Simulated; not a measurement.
Starting structure of a cell relaxation (symmetry kept):

```
Ag Sn
1.0
     4.78020    0.00000    0.00000
     0.00000    5.96800    0.00000
     0.00000    0.00000    5.18430
Ag Sn
6 2
Direct
  0.00000 0.75000 0.33690
  0.00000 0.25000 0.33690
  0.50000 0.25000 0.66310
  0.50000 0.75000 0.66310
  0.50000 0.00000 0.17230
  0.00000 0.50000 0.82770
  0.00000 0.00000 0.83130
  0.50000 0.50000 0.16870
```

All numbers below come from DFT PBE, scalar-relativistic, plane waves, PAW.

Plane waves to 420 eV, a k mesh through Γ of 8×6×8 on the computed 8-atom cell and Gaussian smearing (0.10 eV); no spin polarisation.

Q: What does it relax to?

A: The volume increases by 0.93 Å³/atom to 19.42 Å³/atom, and the energy falls by 12.5 meV/atom. Final structure:
Space group Pmmn:1 (No. 59). a = 4.888 Å, b = 6.042 Å, c = 5.261 Å, α = 90.00°, β = 90.00°, γ = 90.00°
```json
{"atom": "Ag", "site": "4e", "symmetry": "m..", "x": "0.0000", "y": "0.7490", "z": "0.3371"}
{"atom": "Ag", "site": "2b", "symmetry": "mm2", "x": "0.5000", "y": "0.0000", "z": "0.1741"}
{"atom": "Sn", "site": "2a", "symmetry": "mm2", "x": "0.0000", "y": "0.0000", "z": "0.8329"}
```

Run time: a run of the PBE cell relaxation behind this (8 atoms in its input) took 11 min of wall time on 2 threads of Intel Xeon at 2.5 GHz (Skylake/Cascade Lake), with a peak memory of 1.1 GiB. The host was shared, so the time is rough. The program was a development build.
